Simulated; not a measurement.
A run of the program is set up as follows.

The input input.yaml:

```yaml
crystal:
  lattice:
    - [0.0, 3.0845, 3.0845]
    - [3.0845, 0.0, 3.0845]
    - [3.0845, 3.0845, 0.0]
  atoms:
    - { symbol: I, position: [0.5, 0.5, 0.5] }
    - { symbol: Ag, position: [0.0, 0.0, 0.0] }
kpoints:
  mp_grid: { grid: [8, 8, 8] }
scf:
  occupations: { method: fermi_dirac, width: 0.05 }
hamiltonian:
  xc: pbesol
  pseudopotentials: { kind: all_electron, lapw: { basis_error: 0.001 } }
  hubbard:
    sites: [{ species: Ag, l: d, u_eff: 2 }]
    double_counting: fll
    projectors: ortho-atomic
output:
  forces: true
  stress: true
  eigenvalues: true
  dos: { projected: false, de: 0.1, e_range: [-20, 10] }
  hubbard: {}
```

Potentials or basis: all-electron LAPW, scalar-relativistic.

Command:

```bash
$ dft run input.yaml --threads 1 --pin off --max-ram 3072MiB --backend cpu --events-out ev --progress --plain --runs-dir out
```

**Question.** Estimate the pressure.

**Answer.** -3.0 GPa.

**Question.** Estimate the band gap on the k mesh.

**Answer.** 0.87 eV, indirect (least direct gap 2.14 eV).

States per cell in windows of 1 eV (zero at the valence-band top; states under -8 eV left out):
```tsv
from (eV)	total
-8.0	0.00
-7.0	0.00
-6.0	0.00
-5.0	5.27
-4.0	5.05
-3.0	2.21
-2.0	1.98
-1.0	1.50
0.0	0.00
1.0	0.17
2.0	0.60
3.0	1.21
4.0	0.31
5.0	1.39
6.0	2.06
7.0	1.78
```

Caveat: spin-orbit coupling is left out, which moves the levels of the heavy elements. A k mesh can miss the band edges.

The run behind this (2 atoms in its input) needed 12 s on one thread of Arm Neoverse V1, with a peak memory of 0.32 GiB. The host was shared, and the program was a development build.
